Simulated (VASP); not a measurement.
**CeO: equation of state with PBE**

CeO:

```
Ce O
1.0
     0.00000    2.48314    2.48314
     2.48314    0.00000    2.48314
     2.48314    2.48314    0.00000
Ce O
1 1
Direct
  0.00000 0.00000 0.00000
  0.50000 0.50000 0.50000
```

The cell comes from a database or a generator and needn't be the stable form of this composition.

```yaml
Program: VASP 6.6.1
Task: equation of state
Functional: PBE
Potentials_or_basis: VASP PAW PBE potentials, release 64 (Ce, O)
Cutoff: 520 eV
k_mesh: 9 × 9 × 9
Occupations: fermi-dirac, width 0.05 eV
Spin: collinear spin, ferromagnetic start
Starting_moments: "[1.0, 0.0] μB"
Further_INCAR_settings: ALGO = Normal; EDIFF = 1e-07; NBANDS = 20
```

```
Equilibrium volume                      : 15.51 Å³/atom
Bulk modulus                            : 145 GPa
Pressure derivative of the bulk modulus : 4.6
```

Energy against volume, from the lowest point:
| volume (Å³/atom) | energy (meV/atom) |
| --- | --- |
| 14.392 | 41.81 |
| 14.699 | 21.09 |
| 15.005 | 7.66 |
| 15.311 | 0.89 |
| 15.617 | 0.00 |
| 15.923 | 4.43 |
| 16.230 | 13.55 |

All runs of the series together: 14 min on 1 thread of AMD EPYC 7R43 64-Core Processor (Zen 3) (shared host).

Caveat: the magnetic or orbital state may not be the lowest; without U or exact exchange the f levels are misplaced, which can close gaps and shift moments and volumes. The state reached can hang on the start; a lower one may exist.
